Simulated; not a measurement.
## Density of states of HfRh3

Space group Pm-3m (No. 221). a = 3.914 Å, b = 3.914 Å, c = 3.914 Å, α = 90.00°, β = 90.00°, γ = 90.00°
```tsv
atom	site	symmetry	x	y	z
Hf	1a	m-3m	0.0000	0.0000	0.0000
Rh	3c	4/mm.m	0.5000	0.0000	0.5000
```

The runs use the primitive cell with vectors (3.914, 0.000, 0.000), (0.000, 3.914, 0.000), (0.000, 0.000, 3.914) Å, to which the k mesh refers.

The cell is the one relaxed in the Materials Project (mp-1027), not relaxed further here; entries there can be hypothetical.

Spin polarisation is left out, and whether a magnetic state lies lower isn't shown here.

No spin–orbit coupling, which matters for the heavy atoms here.

Theory: DFT, r2SCAN, all-electron LAPW, scalar-relativistic.

Numerical set-up: a Γ-centred 9×9×9 k mesh, Fermi–Dirac smearing of 0.05 eV, basis error target 1 meV/atom, no spin polarisation.

States per eV and cell, averaged over 0.4 eV, from -11.8 to 6.8 eV, with energies (bin centres) from the Fermi level; empty bins are left out. The partial columns, the largest 3 alone, are projections on Löwdin-orthogonalised atomic shells (those that the program's projection atoms carry: the occupied ones and, for some elements, an empty d or f shell; other empty shells have no column), summed over atoms of an element. Weights on diffuse s and p shells depend on that basis and aren't pure angular character.

```json
{"E (eV)": "-11.7", "total": "35.00", "Rh 4d": "0.03", "Hf 4f": "34.96", "Hf 5d": "0.00"}
{"E (eV)": "-7.7", "total": "0.04", "Rh 4d": "0.00", "Hf 4f": "0.00", "Hf 5d": "0.00"}
{"E (eV)": "-7.3", "total": "0.16", "Rh 4d": "0.00", "Hf 4f": "0.00", "Hf 5d": "0.00"}
{"E (eV)": "-6.9", "total": "0.25", "Rh 4d": "0.01", "Hf 4f": "0.00", "Hf 5d": "0.00"}
{"E (eV)": "-6.5", "total": "0.34", "Rh 4d": "0.01", "Hf 4f": "0.00", "Hf 5d": "0.01"}
{"E (eV)": "-6.1", "total": "0.47", "Rh 4d": "0.04", "Hf 4f": "0.00", "Hf 5d": "0.02"}
{"E (eV)": "-5.7", "total": "0.80", "Rh 4d": "0.18", "Hf 4f": "0.00", "Hf 5d": "0.07"}
{"E (eV)": "-5.3", "total": "3.09", "Rh 4d": "1.65", "Hf 4f": "0.00", "Hf 5d": "0.38"}
{"E (eV)": "-4.9", "total": "5.40", "Rh 4d": "3.72", "Hf 4f": "0.00", "Hf 5d": "0.68"}
{"E (eV)": "-4.5", "total": "7.22", "Rh 4d": "5.53", "Hf 4f": "0.00", "Hf 5d": "0.85"}
{"E (eV)": "-4.1", "total": "6.12", "Rh 4d": "5.03", "Hf 4f": "0.00", "Hf 5d": "0.68"}
{"E (eV)": "-3.7", "total": "4.32", "Rh 4d": "3.78", "Hf 4f": "0.00", "Hf 5d": "0.35"}
{"E (eV)": "-3.3", "total": "5.39", "Rh 4d": "4.66", "Hf 4f": "0.00", "Hf 5d": "0.48"}
{"E (eV)": "-2.9", "total": "4.80", "Rh 4d": "4.18", "Hf 4f": "0.00", "Hf 5d": "0.31"}
{"E (eV)": "-2.5", "total": "5.68", "Rh 4d": "4.84", "Hf 4f": "0.00", "Hf 5d": "0.37"}
{"E (eV)": "-2.1", "total": "7.80", "Rh 4d": "6.81", "Hf 4f": "0.00", "Hf 5d": "0.55"}
{"E (eV)": "-1.7", "total": "6.78", "Rh 4d": "5.64", "Hf 4f": "0.00", "Hf 5d": "0.68"}
{"E (eV)": "-1.3", "total": "6.76", "Rh 4d": "5.86", "Hf 4f": "0.00", "Hf 5d": "0.54"}
{"E (eV)": "-0.9", "total": "5.37", "Rh 4d": "4.68", "Hf 4f": "0.00", "Hf 5d": "0.37"}
{"E (eV)": "-0.5", "total": "3.97", "Rh 4d": "3.19", "Hf 4f": "0.00", "Hf 5d": "0.38"}
{"E (eV)": "-0.1", "total": "3.77", "Rh 4d": "2.46", "Hf 4f": "0.00", "Hf 5d": "0.63"}
{"E (eV)": "0.3", "total": "2.54", "Rh 4d": "1.95", "Hf 4f": "0.00", "Hf 5d": "0.26"}
{"E (eV)": "0.7", "total": "2.66", "Rh 4d": "2.39", "Hf 4f": "0.00", "Hf 5d": "0.13"}
{"E (eV)": "1.1", "total": "0.93", "Rh 4d": "0.69", "Hf 4f": "0.00", "Hf 5d": "0.09"}
{"E (eV)": "1.5", "total": "0.12", "Rh 4d": "0.03", "Hf 4f": "0.00", "Hf 5d": "0.03"}
{"E (eV)": "1.9", "total": "0.17", "Rh 4d": "0.04", "Hf 4f": "0.00", "Hf 5d": "0.03"}
{"E (eV)": "2.3", "total": "1.09", "Rh 4d": "0.27", "Hf 4f": "0.00", "Hf 5d": "0.50"}
{"E (eV)": "2.7", "total": "5.98", "Rh 4d": "1.64", "Hf 4f": "0.00", "Hf 5d": "3.20"}
{"E (eV)": "3.1", "total": "5.02", "Rh 4d": "1.64", "Hf 4f": "0.00", "Hf 5d": "2.67"}
{"E (eV)": "3.5", "total": "4.78", "Rh 4d": "1.57", "Hf 4f": "0.00", "Hf 5d": "2.63"}
{"E (eV)": "3.9", "total": "1.85", "Rh 4d": "0.31", "Hf 4f": "0.00", "Hf 5d": "1.23"}
{"E (eV)": "4.3", "total": "1.51", "Rh 4d": "0.21", "Hf 4f": "0.00", "Hf 5d": "1.02"}
{"E (eV)": "4.7", "total": "1.71", "Rh 4d": "0.24", "Hf 4f": "0.00", "Hf 5d": "1.07"}
{"E (eV)": "5.1", "total": "1.37", "Rh 4d": "0.19", "Hf 4f": "0.00", "Hf 5d": "0.83"}
{"E (eV)": "5.5", "total": "1.24", "Rh 4d": "0.19", "Hf 4f": "0.00", "Hf 5d": "0.75"}
{"E (eV)": "5.9", "total": "0.77", "Rh 4d": "0.11", "Hf 4f": "0.00", "Hf 5d": "0.41"}
{"E (eV)": "6.3", "total": "0.51", "Rh 4d": "0.06", "Hf 4f": "0.00", "Hf 5d": "0.20"}
{"E (eV)": "6.7", "total": "1.19", "Rh 4d": "0.12", "Hf 4f": "0.00", "Hf 5d": "0.34"}
```

Problem. Which of the resolved shells contributes most within 0.3 eV of the Fermi level?

Solution. Rh 4d, with 67 % of all states there; Hf 5d follows with 16 %.

Problem. Where is the centre of the filled Rh 4d states between -14 eV and the top of the filled states?

Solution. -2.70 eV from the Fermi level.

The run behind this (4 atoms in its input) took 1.9 min of wall time on one thread (processor not recorded). The program was a development build.
